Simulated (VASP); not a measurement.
The system is Si53W (a cell with a defect).

```
W Si
1.0
     0.00000    8.16555    8.16555
     8.16555    0.00000    8.16555
     8.16555    8.16555    0.00000
W Si
1 53
Direct
  0.16667 0.16667 0.16667
  0.16667 0.16667 0.50000
  0.16667 0.16667 0.83333
  0.16667 0.50000 0.16667
  0.16667 0.50000 0.50000
  0.16667 0.50000 0.83333
  0.16667 0.83333 0.16667
  0.16667 0.83333 0.50000
  0.16667 0.83333 0.83333
  0.50000 0.16667 0.16667
  0.50000 0.16667 0.50000
  0.50000 0.16667 0.83333
  0.50000 0.50000 0.16667
  0.50000 0.50000 0.50000
  0.50000 0.50000 0.83333
  0.50000 0.83333 0.16667
  0.50000 0.83333 0.50000
  0.50000 0.83333 0.83333
  0.83333 0.16667 0.16667
  0.83333 0.16667 0.50000
  0.83333 0.16667 0.83333
  0.83333 0.50000 0.16667
  0.83333 0.50000 0.50000
  0.83333 0.50000 0.83333
  0.83333 0.83333 0.16667
  0.83333 0.83333 0.50000
  0.83333 0.83333 0.83333
  0.25000 0.25000 0.25000
  0.25000 0.25000 0.58333
  0.25000 0.25000 0.91667
  0.25000 0.58333 0.25000
  0.25000 0.58333 0.58333
  0.25000 0.58333 0.91667
  0.25000 0.91667 0.25000
  0.25000 0.91667 0.58333
  0.25000 0.91667 0.91667
  0.58333 0.25000 0.25000
  0.58333 0.25000 0.58333
  0.58333 0.25000 0.91667
  0.58333 0.58333 0.25000
  0.58333 0.58333 0.58333
  0.58333 0.58333 0.91667
  0.58333 0.91667 0.25000
  0.58333 0.91667 0.58333
  0.58333 0.91667 0.91667
  0.91667 0.25000 0.25000
  0.91667 0.25000 0.58333
  0.91667 0.25000 0.91667
  0.91667 0.58333 0.25000
  0.91667 0.58333 0.58333
  0.91667 0.58333 0.91667
  0.91667 0.91667 0.25000
  0.91667 0.91667 0.58333
  0.91667 0.91667 0.91667
```

The cell isn't the ideal one: grid = ENCUT=600 dk=0.35 cell=3x3x3 ISMEAR=0 SIGMA=0.05 LREAL=Auto EDIFF=1e-07.

Base run:

```yaml
Program: VASP 6.6.1
Functional: PBE
Potentials_or_basis: VASP PAW PBE potentials, release 64 (W_sv, Si)
Cutoff: 600 eV
k_mesh: 2 × 2 × 2
Occupations: gaussian, width 0.05 eV
Spin: no spin polarisation
```

Its results: band gap on the k mesh none (metal or under the smearing width); pressure 1.8 GPa; largest force 0.877 eV/Å.

Problem. The run is repeated on the same cell with these changes: potentials or basis from VASP PAW PBE potentials, release 64 (W_sv, Si) to VASP PAW PBE potentials, release 64 (Sn_d, Si). What comes out?

Solution. Band gap on the k mesh 0.70 eV, indirect (least direct gap 0.71 eV); pressure 2.6 GPa; largest force 2.607 eV/Å.

Caveats: spin-orbit coupling is left out, which moves the levels of the heavy elements (some runs).

A k mesh can miss the band edges.

Timing: of two timed runs behind this (PBE single point; inputs of 54 atoms), the shorter needed 9.6 min of wall time and the longer 11 min, on 4 MPI ranks of Intel Xeon Platinum 8488C (Sapphire Rapids). Launch command: `mpirun -np 4 vasp_std > vasp.out`. The hosts were shared with other jobs, which can slow a run.
